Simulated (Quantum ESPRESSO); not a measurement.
Runs of Quantum ESPRESSO 7.5 on TiSi. The structure is orthorhombic, space group Amm2 (No. 38). Conventional cell: a = 3.799 Å, b = 3.613 Å, c = 4.279 Å, α = 90.00°, β = 90.00°, γ = 90.00°. Ti (site symmetry mm2) is surrounded by 8 Si at 2.62 to 2.90 Å and 4 Ti at 2.80 Å. Si (site symmetry mm2) has 8 Ti at 2.62 to 2.90 Å and 4 Si at 2.80 Å as nearest neighbours. The cell comes from a database or a generator and needn't be the stable form of this composition.

```tsv
task	level	potentials or basis	spin	cell	cutoff (eV)	smearing	form of the LDA correlation	gap on the mesh (eV)	pressure (GPa)	largest force (eV/Å)
phonons	PBEsol	GBRV 1.5 PBEsol	off	relaxed	612	gaussian 0.272 eV	-	none	0.0	-
band structure	PBEsol	PseudoDojo 0.4.1 SR PBEsol standard	off	as given	1143	fermi-dirac 0.05 eV	-	none	(a)	0.04
phonons	LDA	GBRV 1.5 LDA	off	relaxed	612	cold 0.136 eV	PZ81	none	0.0	-
band structure	PBEsol	PseudoDojo 0.4 FR PBEsol standard	SOC, no magnetisation	as given	1143	fermi-dirac 0.05 eV	-	none	-4.4	0.04
```

Alike in all rows: k mesh 7 × 10 × 10.

Estimate the missing entries.

(a) -4.5.

Caveats: the mesh is thin for the phonons of a metal (some runs); the cell relaxed to another space group than the one typed (some runs).

A k mesh can miss the band edges.

A gap of «none» marks a metal or a gap under the smearing width.

Not every run made on this cell is shown here.

Wall-clock times: PBEsol band structure (2 atoms), 35 s on 2 MPI ranks; PBEsol band structure with spin-orbit coupling (2 atoms), 2.9 min on 2 MPI ranks; LDA phonon run, 14 min on one thread; PBEsol phonon run, 16 min on one thread. They ran on AMD EPYC 7R43 (Zen 3) or Arm Neoverse V2. The times give a sense of scale, and aren't a controlled comparison. The hosts were shared, so the times are rough.
